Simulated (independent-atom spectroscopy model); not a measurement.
## GaAgSe₂: calculated X-ray and electron spectroscopy data

Density 5.741 g/cm³ (from a cell in the Crystallography Open Database); formula mass 336 g/mol; mass fractions Ga 20.8 %, Ag 32.2 %, Se 47.1 %.

**Electron backscattering and penetration.** Simulated by single-scattering Monte Carlo in a thick homogeneous target (6000 tracks per energy, so values carry statistical noise): Dirac partial-wave elastic cross sections of free atoms and continuous slowing down by the Joy-Luo formula, without straggling or secondary electrons. Tracks are followed down to 3 % of the beam energy or 100 eV, whichever is larger.

Beam tilt 0° from the normal.

```csv
beam (keV),backscatter coefficient,mean exit energy / beam energy,depth holding 99 % of tracks (nm),median deposition depth (nm),radius holding 90 % of exits (nm)
7,0.35,0.72,310,93,160
15,0.34,0.71,1000,310,550
20,0.35,0.71,1600,500,930
```

**Microprobe k-ratios.** Simulated microprobe data: single-scattering Monte Carlo (8000 tracks, Dirac elastic cross sections, Joy-Luo stopping), k-ratios against notional pure-element standards, absorption on the way out, no fluorescence or Coster-Kronig feeding. H to Be give no line.

Beam 25 keV at normal incidence, take-off angle 40°.

| line | mass share (%) | k-ratio | k / mass fraction | escaping fraction | mean depth (nm) |
| --- | --- | --- | --- | --- | --- |
| Ga Kα | 20.8 | 0.210 | 1.01 | 0.96 | 560 |
| Ag Lα | 32.2 | 0.261 | 0.81 | 0.61 | 710 |
| Se Lα | 47.1 | 0.228 | 0.48 | 0.26 | 760 |

Of two timed runs behind this (inputs of 8 atoms), the shorter needed 0.92 s of wall time and the longer 1.3 s, on one thread of Intel Xeon at 2.6 GHz (Ice Lake). The hosts were shared with other jobs.
